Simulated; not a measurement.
# Pt: the effect of functional

Pt:

```
CELL_PARAMETERS angstrom
2.72335 0.00000 0.00000
-1.36168 2.35849 0.00000
0.00000 0.00000 4.72737
ATOMIC_POSITIONS crystal
Pt 0.33333 0.66667 0.25000
Pt 0.66667 0.33333 0.75000
```

This isn't the form of Pt at room conditions, which is fcc.

The cell isn't the ideal one: volume scaled by 0.96.

Alike in all runs:

* Program: an electronic-structure code
* Task: single point
* Potentials or basis: all-electron LAPW, scalar-relativistic
* Cutoff: 282 eV (chosen from the basis error)
* Basis error allowed: 0.001 eV/atom
* k mesh: 11 × 11 × 6
* Occupations: fermi-dirac, width 0.05 eV
* Spin: no spin polarisation

| functional | pressure (GPa) |
| --- | --- |
| LDA | -5.8 |
| PBEsol | -0.5 |
| r2SCAN | ? |

Problem. What does the run with functional r2SCAN give?

Solution. Pressure 4.4 GPa.

Time and hardware: 3 timed runs behind this (inputs of 2 atoms) took 38 to 47 s of wall time each, on one thread of Intel Xeon at 2.7 GHz. The hosts were shared, and the program was a development build.
